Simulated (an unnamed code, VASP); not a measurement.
# One calculation of CuO (Tenorite), two programs

```
CELL_PARAMETERS angstrom
2.29679 -1.67842 0.00000
2.29679 1.67842 0.00000
-0.84299 0.00000 4.95615
ATOMIC_POSITIONS crystal
Cu 0.49680 0.00320 0.50000
Cu 0.00320 0.49680 0.00000
O 0.40560 0.57140 0.75370
O 0.57140 0.40560 0.25370
```

Change from the starting cell: volume scaled by 0.94.

Alike in both runs: task single point; functional PBEsol; k mesh 10 × 10 × 5; occupations fermi-dirac, width 0.05 eV; no spin polarisation.

|  | VASP | unnamed code |
| --- | --- | --- |
| version | VASP 6.6.1 | unnamed code |
| potentials or method | VASP PAW PBE potentials, release 64 (Cu, O) | unnamed-code PAW |
| plane-wave cutoff (eV) | 520 | 420 |
| valence electrons in the cell | 34 | 50 |

VASP gave:

| Quantity | Value |
| --- | --- |
| gap on the k mesh at the Fermi level (eV) | none |
| pressure (GPa) | 10.5 |
| largest component of the traceless stress (GPa) | 3.04 |
| rms of the force components (eV/Å) | 0.518 |

Problem. What did the unnamed code give for the same quantities?

Solution. gap on the k mesh at the Fermi level (eV): none; pressure (GPa): 9.7; largest component of the traceless stress (GPa): 2.92; rms of the force components (eV/Å): 0.504.

Atom by atom the forces differ by 0.025 eV/Å (rms over components). A gap of «none» marks a metal or a gap that the smearing closes. With one functional, cell and mesh, what is left measures potentials, basis and numerics. The two sets of potentials don't hold the same shells in valence.

Caveats: the run has no spin polarisation; semilocal functionals often make such compounds metallic where correlation or magnetic order opens a gap, which also shifts bond lengths; the PAW data sets were made with another functional, which shifts forces and pressure a little (VASP); the pressure holds a Pulay correction of +0.8 GPa for the finite cutoff (unnamed code); the PAW data sets come from PBE, with cores solved anew for the run's functional, which leaves a small shift of forces and pressure (unnamed code).

Cost of the runs:

- unnamed code: 9 s of wall time on 1 thread of an Intel Xeon at 2.3 GHz, started by `dft run input.yaml --threads 1 --pin off --max-ram 3584MiB --backend cpu --events-out ev --progress --plain --runs-dir out`.

Each run was timed once on a shared host, so it is rough. A time includes anything else that the run computed. The unnamed code was a development build. These times show the scale of the cost.
